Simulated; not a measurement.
The system is TaS2.

```
Ta S
1.0
     3.33852    0.00000    0.00000
    -1.66926    2.89124    0.00000
     0.00000    0.00000   12.55107
Ta S
2 4
Direct
  0.00000 0.00000 0.75000
  0.00000 0.00000 0.25000
  0.33333 0.66667 0.37347
  0.66667 0.33333 0.87347
  0.66667 0.33333 0.62653
  0.33333 0.66667 0.12653
```

The cell is a database's computed one.

Base run:

```yaml
Program: an electronic-structure code
Functional: r2SCAN
Potentials_or_basis: built-in PAW
Cutoff: "500 eV (not typed: the program's choice for these potentials)"
k_mesh: 9 × 9 × 3
Occupations: fermi-dirac, width 0.05 eV
Spin: no spin polarisation
```

Its results: band gap on the k mesh none (metal or under the smearing width); pressure -0.1 GPa; largest force 0.014 eV/Å.

Task: After a change of settings the same cell gave: band gap on the k mesh none (metal or under the smearing width); pressure -5.5 GPa; largest force 0.280 eV/Å. Which change was it?
A. functional from r2SCAN to PBE; potentials or basis from built-in PAW to SPMS NC; cutoff from 500 eV (not typed: the program's choice for these potentials) to 544 eV (not typed: the program's choice for these potentials)
B. functional from r2SCAN to SVWN5; cutoff from 500 eV (not typed: the program's choice for these potentials) to 420 eV (not typed: the program's choice for these potentials)
C. functional from r2SCAN to PBE0; cutoff from 500 eV (not typed: the program's choice for these potentials) to 420 eV (not typed: the program's choice for these potentials); k mesh from 9 × 9 × 3 to 5 × 5 × 2

Result: B.

Caveats: spin-orbit coupling is left out, which moves the levels of the heavy elements; the PAW data sets come from PBE, with cores solved anew for the run's functional, which leaves a small shift of forces and pressure.

Wall time of the runs with 6 atoms in the input: SVWN5 band structure, 9.9 s; r2SCAN band structure, 22 s; PBE band structure, 23 s; PBE0 single point, 33 s. They ran on 2 threads of Arm Neoverse V1. Launch command of the longest: `dft run input.yaml --threads 2 --pin off --max-ram 5632MiB --backend cpu --events-out ev --progress --plain --runs-dir out`. The times give a sense of scale, and aren't a controlled comparison. The hosts were shared, and the program was a development build.
